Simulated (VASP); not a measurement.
# Os (Fm-3m) in VASP: settings compared

The runs below take Os through equation of state, with r2SCAN, LDA.

Everything below comes from runs of VASP 6.6.1. Logs are shortened: lines on timing, memory, paths and dates and some standing lists are left out, and cuts for length are marked.

## 1. The crystal as given

The structure is cubic, space group Fm-3m (No. 225). The conventional cell has a = 3.890 Å, b = 3.890 Å, c = 3.890 Å, α = 90.00°, β = 90.00°, γ = 90.00°. Os (site symmetry m-3m) has 12 Os at 2.75 Å as nearest neighbours.

This isn't the form of Os at room conditions, which is hcp.

## 2. Equation of state, r2SCAN

Potentials or basis: VASP PAW PBE potentials, release 64 (Os).

This step only gathers the single runs of the series.

Results:

```yaml
Equilibrium_volume: 14.09 Å³/atom
Bulk_modulus: 427 GPa
Pressure_derivative_of_the_bulk_modulus: 4.9
```

Energy against volume, from the lowest point:
| volume (Å³/atom) | energy (meV/atom) |
| --- | --- |
| 13.833 | 6.44 |
| 14.127 | 0.00 |
| 14.422 | 9.72 |
| 14.716 | 33.73 |
| 15.010 | 70.40 |
| 15.305 | 118.22 |
| 15.599 | 175.87 |

Caveat: the PAW data sets were made with another functional, which shifts forces and pressure a little. The run has no spin-orbit coupling, so splittings on Os are missing.

## 3. Equation of state, LDA

Contents of run.py:

```python
from ase.calculators.vasp import Vasp
from ase.eos import EquationOfState
from ase.io import Trajectory
from ase.spacegroup import crystal
from ase.units import GPa

atoms = crystal(
    ['Os'],
    basis=[[0.0, 0.0, 0.0]],
    spacegroup=225,
    setting=1,
    cellpar=[3.89, 3.89, 3.89, 90.0, 90.0, 90.0],
    primitive_cell=True,
)
calc = Vasp(
    directory='calc',
    xc='lda',
    pp='LDA',
    setups='recommended',
    prec='Accurate',
    encut=600,
    ediff=1e-08,
    ismear=-1,
    sigma=0.02,
    lreal=False,
    lasph=True,
    nelm=100,
    algo='Normal',
    isif=2,
    lwave=False,
    lcharg=False,
    kpts=[12, 12, 12],
    gamma=True,
)
atoms.calc = calc
cell = atoms.cell.copy()
volumes, energies = [], []
traj = Trajectory('eos.traj', 'w')
for x in [0.94, 0.96, 0.98, 1.0, 1.02, 1.04, 1.06]:
    atoms.set_cell(cell * x ** (1 / 3), scale_atoms=True)
    volumes.append(atoms.get_volume())
    energies.append(atoms.get_potential_energy())
    traj.write(atoms)
    print(f'{x:5.2f} {volumes[-1]:12.5f} {energies[-1]:14.6f}')

v0, e0, B = EquationOfState(volumes, energies, eos='birchmurnaghan').fit()
print(f'V0 = {v0:.4f} A^3, E0 = {e0:.6f} eV, B = {B / GPa:.2f} GPa')
```

Potentials or basis: VASP PAW LDA potentials, release 64 (Os).

Launch:

```console
python run.py
```

Run time: 52 s. Hardware: 1 thread of Intel Xeon Platinum 8259CL at 2.50GHz (Skylake/Cascade Lake), shared host; peak memory 0.13 GiB.

The run converged. Its results:

- Equilibrium volume: 13.77 Å³/atom (rough: see the caveat)
- Bulk modulus: 448 GPa (rough)

Energy against volume, from the lowest point:
```tsv
volume (Å³/atom)	energy (meV/atom)
13.833	0.00
14.127	11.82
14.422	38.72
14.716	78.92
15.010	130.83
15.305	193.02
15.599	264.24
```

Caveat: the minimum lies near or beyond the end of the volumes run. The run has no spin-orbit coupling, so splittings on Os are missing.

## 4. For comparison

An earlier run on the cell as given: functional PBE; potentials or basis VASP PAW PBE potentials, release 64 (Os); cutoff 520 eV; k mesh 12 × 12 × 12; occupations fermi-dirac, width 0.05 eV; no spin polarisation.

- Pressure: -10.3 GPa
- Band gap on the k mesh: none (metal or under the smearing width)
